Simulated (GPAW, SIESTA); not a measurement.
Given: the input of a run of SIESTA 5.4.2 on In2Se3. Atoms were shifted at random by some hundredths of an Å from the given cell, which wasn't relaxed again for these runs. The cell comes from a database or a generator and needn't be the stable form of this composition.

The input In2Se3.fdf:

```
SystemName                      In2Se3
SystemLabel                     In2Se3
NumberOfSpecies                 2
NumberOfAtoms                   5
%block ChemicalSpeciesLabel
  1  49 In
  2  34 Se
%endblock ChemicalSpeciesLabel

LatticeConstant                 1.0 Ang
%block LatticeVectors
     3.9754087609     0.0000000000     0.0000000000
     1.9860987340     3.4440312671     0.0000000000
     0.0164400351     0.0283337680     9.8640783640
%endblock LatticeVectors
AtomicCoordinatesFormat         Fractional
%block AtomicCoordinatesAndAtomicSpecies
     0.6746520000     0.6532510000     0.1931190000  1  In
     0.3361000000     0.3326360000     0.8156420000  1  In
     0.6794170000     0.6715110000     0.6747720000  2  Se
     0.3306790000     0.3328370000     0.3225180000  2  Se
     0.0135030000    -0.0157690000     0.0016580000  2  Se
%endblock AtomicCoordinatesAndAtomicSpecies

%block kgrid.MonkhorstPack
    8   0   0  0.0
    0   8   0  0.0
    0   0   3  0.0
%endblock kgrid.MonkhorstPack
XC.Functional                   GGA
XC.Authors                      PBEsol
PAO.BasisSize                   DZP
PAO.EnergyShift                 0.003 Ry
Mesh.Cutoff                     500 Ry
OccupationFunction              FD
ElectronicTemperature           0.05 eV
MaxSCFIterations                120
SCF.MustConverge                false
SCF.Mixer.Method                Pulay
SCF.Mixer.Weight                0.25
SCF.Mixer.History               8
SCF.DM.Tolerance                5.0e-05
SCF.H.Tolerance                 1.0e-03 eV
WriteForces                     true
Charge.Mulliken                 end
%block PAO.Basis
  In 4
  n=5 0 2
    6.955 0.000
  n=5 1 2
    9.500 0.000
  n=4 2 2
    4.114 0.000
  n=5 2 1
    9.500
  Se 4
  n=4 0 2
    5.129 0.000
  n=4 1 2
    6.708 0.000
  n=3 2 2
    2.662 0.000
  n=4 2 1
    6.708
%endblock PAO.Basis
```

Potentials or basis: PseudoDojo 0.4 standard (PBEsol files), converted to PSML, two zetas on semicore shells, DZP (energy shift 0.003 Ry; two zetas on semicore shells).

Launch:

```console
$ siesta < In2Se3.fdf > In2Se3.out 2>&1
```

Problem. Translate it to GPAW 26.7.0 (ASE script). Potentials or basis there: PAW data sets generated for this functional, cutoff 600 eV.

Solution. As run (cutoffs and basis follow the program's own potentials, and thresholds, step limits or extra output files can differ):

Contents of run.py:

```python
from ase import Atoms
from ase.dft.bandgap import bandgap
from ase.io import write
from ase.units import GPa
from gpaw import GPAW, PW, setup_paths

setup_paths.insert(0, '.')

atoms = Atoms(['In', 'In', 'Se', 'Se', 'Se'],
              cell=[[3.9754087609, 0.0, 0.0],
                    [1.986098734, 3.4440312671, 0.0],
                    [0.0164400351, 0.028333768, 9.864078364]],
              scaled_positions=[[0.674652, 0.653251, 0.193119],
                                [0.3361, 0.332636, 0.815642],
                                [0.679417, 0.671511, 0.674772],
                                [0.330679, 0.332837, 0.322518],
                                [0.013503, -0.015769, 0.001658]],
              pbc=True)

calc = GPAW(mode=PW(600),
            xc='PBEsol',
            kpts={'size': (8, 8, 3), 'gamma': True},
            occupations={'name': 'fermi-dirac', 'width': 0.05},
            nbands=37,
            convergence={'density': 1e-05, 'energy': 1e-05},
            maxiter=150,
            txt='gpaw.txt')
atoms.calc = calc
energy = atoms.get_potential_energy()
forces = atoms.get_forces()
stress = atoms.get_stress()
calc.write('gs.gpw')
write('result.traj', atoms)
print(f'Energy: {energy:.6f} eV')
print('Forces (eV/A):')
print(forces.round(4))
print('Stress (GPa):', (stress / GPa).round(3))
print('Fermi level:', round(calc.get_fermi_level(), 4), 'eV')
print(f'Gap: {bandgap(calc)[0]:.4f} eV, direct: {bandgap(calc, direct=True)[0]:.4f} eV')
```

Potentials or basis: PAW data sets generated in the run's folder for this functional, pw.

Command:

```sh
$ gpaw-setup -f PBEsol In Se
$ OMP_NUM_THREADS=1 python run.py
```

Both were run:

|  | SIESTA | GPAW |
| --- | --- | --- |
| Pressure | -0.1 GPa | -1.2 GPa |

The potentials hold 74 and 44 valence electrons a cell.

Pressure is positive in compression.

Wall time with 5 atoms in the input: PBEsol single point in GPAW, 5.2 min on one thread of Arm Neoverse V2. The times give a sense of scale. The hosts were shared, so the times are rough.
